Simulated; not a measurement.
A sound run on CoTe (P63/mmc), volume scaled by 1.06 (DFT, LDA, PAW with the program's default frozen-core files, scalar-relativistic):

```yaml
crystal:
  lattice:
    - [3.9622154279, 0.0, 0.0]
    - [-1.981107714, 3.4313792158, 0.0]
    - [0.0, 0.0, 5.4651247282]
  atoms:
    - { symbol: Co, position: [0.0, 0.0, 0.0], spin: 2.0 }
    - { symbol: Co, position: [0.0, 0.0, 0.5], spin: 2.0 }
    - { symbol: Te, position: [0.3333333333, 0.6666666667, 0.25] }
    - { symbol: Te, position: [0.6666666667, 0.3333333333, 0.75] }
magnetization:
  spin_polarized: true
kpoints:
  mp_grid: { grid: [9, 9, 6] }
scf:
  occupations: { method: fermi_dirac, width: 0.08 }
hamiltonian:
  xc: lda
  pseudopotentials: { kind: paw }
output:
  forces: true
  stress: true
  eigenvalues: true
  populations: true
```

It converged in 14 iterations. The moments died out: the run ends unmagnetised. Pressure -13.69 GPa.

The input is then changed, output keys apart:

```diff
-  occupations: { method: fermi_dirac, width: 0.08 }
+  occupations: { method: tetrahedron }
+  n_extra_bands: 16
```

Problem. What happens?

Solution. The calculation finished and met its thresholds. Free energy -23780.0622 eV against -23780.1049 eV (not comparable, since the functional, the files or the filling changed), cell moment 0.00 μB, pressure -13.97 GPa.
```
Warning: output.forces, output.stress, relax.cell or npt_langevin: where a Kohn–Sham band that disperses or a degenerate level is filled in part under the method tetrahedron, the forces or the stress that this run publishes need not agree with its energy (scf.occupations.method in the input reference, under Limitations); prefer a smearing scheme for the forces or the stress
scf.n_extra_bands = 16 over 33 filled bands (N_el = 66.0): the run solves 49 bands
Engine: dft
Pseudopotentials: kind: paw
Pseudopotential: Co, paw, valence charge 17, recommended cutoff 420 eV (normal), Co.paw
Pseudopotential: Te, paw, valence charge 16, recommended cutoff 420 eV (normal), Te.paw
Functional definition: SPW92
  exchange = slater_x
  correlation = pw_c
Crystal: 4 atoms, lattice volume = 74.303 Å³
Basis set: ecut = 420 eV, 1471 PW (Γ)
Bands: 49, of which v1, the nominal top of the filled ones, is band 33 counted from 1 (32 counted from 0)
Symmetry: 24 space group operations
Space group: P63/mmc (ITA 194), of the structure as read, at distance tolerance 4.2e-5 Å
Magnetic group: BNS 194.263 (UNI 1493), of the structure as read, at distance tolerance 4.2e-5 Å
k-points: 48 of 486
Non-local potential: Co, projectors of the file, l = 0: 3, l = 1: 2, l = 2: 3, l = 3: 1
[...]
--- Stress (GPa, compression-positive) ---
      -13.369136       0.000000       0.000000
       -0.000000     -13.369136       0.000000
        0.000000       0.000000     -15.162859
  P = ⅓ Tr σ = -13.9670 GPa (-139.670 kbar)
--- Band table (eV; the first three rows and the last of 96) ---
  k-point 0 ↑: bands = ["-79.4471", "-79.4415", "-43.2658", "-43.1979", "-43.1595", "-43.1595", "-43.1531", "-43.1531", "-23.2984", "-23.2984", "-23.2912", "-23.2899", "-23.2815", "-23.2815", "-23.2788", "-23.2788", "-23.2781", "-23.2781", "0.0901", "2.9540", "7.4473", "10.2060", "10.2060", "11.7945", "12.4489", "12.4489", "12.7973", "12.7973", "13.3751", "13.3751", "13.5998", "13.5998", "14.6691" …
  k-point 1 ↑: bands = ["-79.4468", "-79.4418", "-43.2613", "-43.2024", "-43.1591", "-43.1591", "-43.1535", "-43.1535", "-23.2976", "-23.2976", "-23.2911", "-23.2900", "-23.2838", "-23.2838", "-23.2779", "-23.2779", "-23.2776", "-23.2776", "0.2115", "2.5991", "7.9845", "10.3011", "10.3011", "11.8498", "12.2917", "12.2917", "12.5071", "12.5071", "13.3570", "13.3570", "14.0775", "14.0775", "14.4017" …
  k-point 2 ↑: bands = ["-79.4457", "-79.4429", "-43.2489", "-43.2149", "-43.1579", "-43.1579", "-43.1547", "-43.1547", "-23.2953", "-23.2953", "-23.2908", "-23.2902", "-23.2877", "-23.2877", "-23.2772", "-23.2772", "-23.2766", "-23.2766", "0.5693", "1.8684", "9.2371", "10.5806", "10.5806", "11.6149", "11.6149", "11.7635", "12.6711", "12.6711", "13.1632", "13.1632", "13.4919", "13.8583", "14.8200" …
  k-point 47 ↓: bands = ["-79.4443", "-79.4443", "-43.2318", "-43.2318", "-43.1569", "-43.1569", "-43.1568", "-43.1568", "-23.2963", "-23.2963", "-23.2913", "-23.2913", "-23.2822", "-23.2822", "-23.2756", "-23.2756", "-23.2756", "-23.2756", "2.4295", "2.4295", "8.2962", "8.2962", "8.7149", "8.7149", "11.3970", "11.3970", "12.8995", "12.8995", "13.0401", "13.0401", "13.4362", "13.4362", "13.6446",  …
--- Löwdin populations: 4 sites ---
  site symbol       q [e]    m [muB]
     0     Co     16.7544    -0.0000
     1     Co     16.7544    -0.0000
     2     Te     15.9767    -0.0000
     3     Te     15.9767    -0.0000
  spilling = 0.008149 (of n_electrons = 66.000000)
```

Of two timed runs behind this (inputs of 4 atoms), the shorter needed 14 s of wall time and the longer 17 s, on 2 threads of Arm Neoverse V2. Launch command: `dft run input.yaml --threads 2 --pin off --max-ram 6144MiB --backend cpu --events-out ev --progress --plain --runs-dir out`. The hosts were shared, and the program was a development build.
